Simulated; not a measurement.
**Calculated with an electronic-structure code: RhPb, vacancy hop by nudged elastic band**

Run with:

```bash
dft run input.yaml --threads 4 --pin off --max-ram 8192MiB --backend cpu --events-out ev --progress --plain --runs-dir out
```

The input file (plane waves):

```yaml
crystal:
  lattice:
    - [2.843203, 4.92457, 0.0]
    - [-2.843203, 4.92457, 0.0]
    - [0.0, 0.0, 8.86911]
  atoms:
    - { symbol: Rh, position: [0.497881, 0.50567413, 0.00176305] }
    - { symbol: Rh, position: [0.49869309, 0.00104786, -0.00472944] }
    - { symbol: Rh, position: [0.00371019, 0.5001984, -0.00120842] }
    - { symbol: Pb, position: [0.33473607, 0.33514416, 0.24864648] }
    - { symbol: Pb, position: [0.67311528, 0.66032007, 0.25099077] }
    - { symbol: Pb, position: [0.00281455, 0.00205407, 0.0033619] }
    - { symbol: Rh, position: [0.50194424, 0.49829339, 0.50294034] }
    - { symbol: Rh, position: [0.50211266, 0.00468327, 0.50247075] }
    - { symbol: Rh, position: [0.00695154, 0.49576163, 0.49505361] }
    - { symbol: Pb, position: [0.33182603, 0.33374454, 0.75365095] }
    - { symbol: Pb, position: [0.66463888, 0.66802495, 0.75065678] }
kpoints:
  mp_grid: { grid: [3, 3, 2] }
magnetization:
  spin_polarized: false
scf:
  occupations: { method: fermi_dirac, width: 0.1 }
hamiltonian:
  pseudopotentials: { kind: paw }
  xc: pbe
basis:
  ecutwfc: 420
neb:
  images: 5
  relax_end_points: true
  climbing: true
  f_tol: 0.1
  max_iterations: 40
  order_check: false
  final_atoms:
    - { symbol: Rh, position: [0.497881, 0.50567413, 0.00176305] }
    - { symbol: Rh, position: [0.49869309, 0.00104786, -0.00472944] }
    - { symbol: Rh, position: [0.00371019, 0.5001984, -0.00120842] }
    - { symbol: Pb, position: [0.33473607, 0.33514416, 0.24864648] }
    - { symbol: Pb, position: [0.67311528, 0.66032007, 0.25099077] }
    - { symbol: Pb, position: [0.00281455, 0.00205407, 0.0033619] }
    - { symbol: Rh, position: [0.50194424, 0.49829339, 0.50294034] }
    - { symbol: Rh, position: [0.50211266, 0.00468327, 0.50247075] }
    - { symbol: Rh, position: [0.00695154, 0.49576163, 0.49505361] }
    - { symbol: Pb, position: [0.33182603, 0.33374454, 0.75365095] }
    - { symbol: Pb, position: [-0.00030606, 1.00068728, 0.50277966] }
```

Origin of the cell: a database entry, scaled a little.

The cell is 1×1×2 cells of RhPb with one Pb taken out; atom 11 (Pb) hops into the empty site, 3.94 Å away before the end points are relaxed. All atoms were shaken by about 0.02 Å first.

Output (shortened):

```
Warning: neb: disabling space-group detection — the band's intermediate images generally break the endpoint symmetry, so no spatial operation reduces the k-mesh or symmetrises the density, ex […]
Pseudopotentials: kind: paw
Pseudopotential: Rh, paw, valence charge 17, recommended cutoff 420 eV (normal), Rh.paw
Pseudopotential: Pb, paw, valence charge 14, recommended cutoff 420 eV (normal), Pb.paw
Functional definition: PBE
  exchange = pbe_x(kappa = kappa, mu = beta*pi^2/3)
  correlation = pbe_c(beta = beta)
parallel-image band execution: 4 concurrent image workers
NEB image 0
Crystal: 11 atoms, lattice volume = 248.363 Å³
Basis set: ecut = 420 eV, 4829 PW (Γ), exchange–correlation on 80×80×120 points (8 copies of the dense FFT grid, shifted against one another)
Bands: 104, of which v1, the nominal top of the filled ones, is band 86 counted from 1 (85 counted from 0)
[… 6 lines left out …]
Initial density: superposition of atomic densities (neutral atoms: chi_scale 0, normalization atom), corrected by the library's trained network
Functional: x = pbe(κ = 0.804, μ = 0.219515), c = pbe(β = 0.066725)
SCF iter   1: F=—  HF=-97947.749528 eV  Δρ=1.16e-2  dr2=9.74e-1  defer=10
SCF iter   2: F=—  HF=-97947.728036 eV  Δρ=1.02e-2  dr2=8.78e-1  defer=33
SCF iter   3: F=—  HF=-97947.687058 eV  Δρ=1.33e-3  dr2=1.38e-2  defer=33
[… 3 lines left out …]
SCF iter   7: F=—  HF=-97947.686388 eV  Δρ=2.34e-5  dr2=1.97e-6  defer=32
SCF iter   8: F=—  HF=-97947.686388 eV  Δρ=9.43e-6  dr2=2.81e-7  defer=32
SCF iter   9: F=-97947.686389 eV  HF=-97947.686389 eV  Δρ=4.21e-6  dr2=3.36e-8
NEB iter   1: max|band force component| = 2.533e1 eV/Å  barrier→ = 9.8543 eV  barrier← = 10.1908 eV  Δτ_max = 0.1991 Å  (63 SCF iters)
NEB iter   2: max|band force component| = 7.925e0 eV/Å  barrier→ = 3.5793 eV  barrier← = 3.9157 eV  Δτ_max = 0.2000 Å  (47 SCF iters)
NEB iter   3: max|band force component| = 4.208e0 eV/Å  barrier→ = 2.2116 eV  barrier← = 2.5481 eV  Δτ_max = 0.1949 Å  (43 SCF iters)
NEB iter   4: max|band force component| = 1.618e0 eV/Å  barrier→ = 1.6591 eV  barrier← = 1.9956 eV  Δτ_max = 0.1949 Å  (41 SCF iters)
NEB iter   5: max|band force component| = 6.830e-1 eV/Å  barrier→ = 1.4962 eV  barrier← = 1.8327 eV  Δτ_max = 0.1453 Å  (40 SCF iters)
NEB iter   6: max|band force component| = 5.209e-1 eV/Å  barrier→ = 1.4743 eV  barrier← = 1.8108 eV  Δτ_max = 0.0601 Å  (36 SCF iters)
NEB iter   7: max|band force component| = 2.260e-1 eV/Å  barrier→ = 1.4534 eV  barrier← = 1.7899 eV  CI = image 3  Δτ_max = 0.0375 Å  (35 SCF iters)
NEB iter   8: max|band force component| = 8.211e-2 eV/Å  barrier→ = 1.4457 eV  barrier← = 1.7822 eV  CI = image 3  Δτ_max = 0.0000 Å  (33 SCF iters)
--- NEB band (7 images, 8 band iterations, 338 SCF iterations, 99 more in tests of the images' electronic states and relaxations of end points) ---
  forward barrier  = 1.445748 eV
  backward barrier = 1.782202 eV
  lagrangian_above_aufbau_ev (what the smearing adds, to first order; not taken off the barriers): saddle image -0.112608 eV, end points -0.105998 and -0.133700 eV
  climbing image's point = of an order that was not read
  energies are F+E_penalty+E_count in eV, relative to image 0
  image     s (Å)  Δ vs image 0  max|band force component| (eV/Å)
      0    0.0000      0.000000                                 —
      1    0.7806     -0.009857                          4.904e-2
      2    1.5606      0.808296                          7.958e-2
  *   3    2.3402      1.445748                          8.211e-2
      4    3.1226      0.792079                          7.582e-2
      5    3.9050     -0.026637                          3.136e-2
      6    4.6873     -0.336454                                 —
```

The converged band:

```json
{"image": "0", "path over all atoms (Å)": "0.00", "ΔF (eV)": "0.000", "Pb x": "0.00", "y": "6.58", "z (Å)": "6.62"}
{"image": "1", "path over all atoms (Å)": "0.78", "ΔF (eV)": "-0.010", "Pb x": "-0.19", "y": "6.47", "z (Å)": "6.58"}
{"image": "2", "path over all atoms (Å)": "1.56", "ΔF (eV)": "0.808", "Pb x": "-0.80", "y": "6.15", "z (Å)": "6.37"}
{"image": "3", "path over all atoms (Å)": "2.34", "ΔF (eV)": "1.446", "Pb x": "-1.42", "y": "5.81", "z (Å)": "6.00"}
{"image": "4", "path over all atoms (Å)": "3.12", "ΔF (eV)": "0.792", "Pb x": "-1.96", "y": "5.47", "z (Å)": "5.58"}
{"image": "5", "path over all atoms (Å)": "3.90", "ΔF (eV)": "-0.027", "Pb x": "-2.45", "y": "5.16", "z (Å)": "5.11"}
{"image": "6", "path over all atoms (Å)": "4.69", "ΔF (eV)": "-0.336", "Pb x": "-2.84", "y": "4.94", "z (Å)": "4.68"}
```

Relaxed start, forces in eV/Å:

```xyz
11
Lattice="2.843 4.925 0.000 -2.843 4.925 0.000 0.000 0.000 8.869" Properties=species:S:1:pos:R:3:forces:R:3 pbc="T T T" image=0
Rh   -0.116    4.935    0.003   -0.017   -0.001    0.000
Rh    1.484    2.576    0.003    0.009    0.014    0.000
Rh   -1.359    2.370    0.003    0.010   -0.013    0.001
Pb    0.003    3.294    2.259    0.000   -0.001   -0.001
Pb    0.003    6.577    2.259    0.001    0.001   -0.001
Pb    0.003    0.011    0.003    0.000    0.000    0.000
Rh   -0.300    4.935    4.438    0.001    0.000    0.000
Rh    1.577    2.737    4.437   -0.001   -0.002    0.000
Rh   -1.265    2.208    4.437   -0.002    0.002    0.000
Pb    0.003    3.293    6.616    0.001    0.000    0.001
Pb    0.003    6.577    6.616   -0.001    0.000    0.001
```

Highest image (3), forces in eV/Å:

```xyz
11
Lattice="2.843 4.925 0.000 -2.843 4.925 0.000 0.000 0.000 8.869" Properties=species:S:1:pos:R:3:forces:R:3 pbc="T T T" image=3
Rh   -0.208    4.925   -0.061   -0.027   -0.006    0.025
Rh    1.347    2.413   -0.081    0.000    0.011    0.009
Rh   -1.544    2.358    0.055    0.011   -0.027   -0.039
Pb   -0.019    3.278    2.169    0.021    0.041   -0.007
Pb   -0.059    6.532    2.204   -0.011   -0.028    0.045
Pb   -0.196   -0.087   -0.051    0.016    0.013    0.002
Rh    0.494    4.999    4.368    0.048   -0.021   -0.081
Rh    1.789    2.881    4.326    0.040   -0.022    0.023
Rh   -1.260    2.422    4.358   -0.032   -0.041   -0.016
Pb   -0.308    3.165    6.689    0.012    0.025   -0.010
Pb   -1.415    5.808    5.997   -0.079    0.054    0.049
```

Relaxed end, forces in eV/Å:

```xyz
11
Lattice="2.843 4.925 0.000 -2.843 4.925 0.000 0.000 0.000 8.869" Properties=species:S:1:pos:R:3:forces:R:3 pbc="T T T" image=6
Rh   -0.002    4.977    0.001    0.000    0.005   -0.009
Rh    1.464    2.458    0.001    0.005   -0.002   -0.009
Rh   -1.450    2.447    0.001   -0.005   -0.003   -0.009
Pb    0.004    3.294    2.222   -0.001   -0.001   -0.002
Pb    0.004    6.577    2.222    0.001    0.000   -0.002
Pb    0.004    0.011   -0.233    0.000    0.000    0.001
Rh   -0.042    4.977    4.441    0.007    0.006    0.014
Rh    1.484    2.492    4.441    0.002   -0.009    0.014
Rh   -1.430    2.413    4.441   -0.009    0.003    0.014
Pb    0.004    3.294    6.656    0.000    0.000    0.001
Pb   -2.839    4.936    4.680    0.000    0.000   -0.011
```

Barrier of this path: 1.45 eV forwards, 1.78 eV backwards, after 8 band iterations.

Caveats: no moments, though an odd count or open d shells may carry them; no spin-orbit coupling, though heavy elements are present; the k mesh is coarse if the cell is a metal; a small cell with a neutral vacancy and no spin, whose shape can make like sites unlike; the cell is held at a rescaled volume, and strain moves barriers; the hop was drawn among near neighbours and need not be the easiest path; few images and a loose tolerance, and neither the top nor the ends were tested for their order.

Time: 7.2 min on 4 threads of Arm Neoverse V2 (shared host), peak memory 1.8 GiB, from the program's own first density.
